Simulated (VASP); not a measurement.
SnS2:

```
Sn S
1.0
     3.67585    0.00000    0.00000
    -1.83792    3.18338    0.00000
     0.00000    0.00000   12.33895
Sn S
2 4
Direct
  0.33333 0.66667 0.62501
  0.66667 0.33333 0.12501
  0.66667 0.33333 0.74340
  0.33333 0.66667 0.24340
  0.00000 0.00000 0.00659
  0.00000 0.00000 0.50659
```

Measurements of this composition are mostly on another form, of space group No. 164.

| Property | Result |
| --- | --- |
| Program | VASP 6.6.1 |
| Task | relaxation of cell and atoms |
| Functional | PBE |
| Dispersion | D3(BJ) |
| Potentials or basis | VASP PAW PBE potentials, release 64 (Sn_d, S) |
| Cutoff | 600 eV |
| k mesh | 9 × 9 × 4 |
| Occupations | gaussian, width 0.02 eV |
| Spin | no spin polarisation |

At the start: pressure -0.0 GPa; volume 24.06 Å³/atom.

Q: Where does the relaxation end?

A: Over 14 steps the energy falls by 7.6 meV/atom and the volume is 22.63 Å³/atom (-6.0 %); space group P6_3mc (No. 186, to 0.05 Å).

The path:
```
step  energy change (eV)  largest force (eV/Å)  pressure (GPa)  volume (Å³)
   1              0.0000                0.2316           -0.02       144.39
   2             -0.0075                0.0948           -0.46       144.33
   3             -0.0086                0.0198           -0.69       144.30
   4             -0.0137                0.0348           -0.33       143.02
   5             -0.0167                0.0565            0.22       141.16
   6             -0.0229                0.0576            0.22       140.43
   7             -0.0375                0.0655            0.24       138.22
   8             -0.0419                0.0853            0.51       133.73
   9             -0.0447                0.0844            0.38       135.48
  10             -0.0420                0.1212           -0.82       136.85
  11             -0.0458                0.0124           -0.04       135.95
  12             -0.0458                0.0071           -0.01       135.84
  13             -0.0458                0.0068           -0.01       135.85
  14             -0.0458                0.0046            0.01       135.79
```

Final structure:
```cif
data_structure
_symmetry_space_group_name_H-M 'P 1'
_symmetry_Int_Tables_number 1
_cell_length_a 3.6661
_cell_length_b 3.6661
_cell_length_c 11.6659
_cell_angle_alpha 90.000
_cell_angle_beta 90.000
_cell_angle_gamma 120.000
_cell_volume 135.79
loop_
_atom_site_label
_atom_site_type_symbol
_atom_site_fract_x
_atom_site_fract_y
_atom_site_fract_z
_atom_site_occupancy
Sn1 Sn 0.33333 0.66667 0.62507 1
Sn2 Sn 0.66667 0.33333 0.12507 1
S1 S 0.66667 0.33333 0.75174 1
S2 S 0.33333 0.66667 0.25174 1
S3 S 0.00000 0.00000 0.99819 1
S4 S 0.00000 0.00000 0.49819 1
```

Time and hardware: the PBE+D3(BJ) cell relaxation behind this (6 atoms in its input) needed 27 min on one MPI rank of AMD EPYC 9R45 (Zen 5). Launch command: `mpirun -np 1 vasp_std > vasp.out`. The host was shared, so the time is rough.
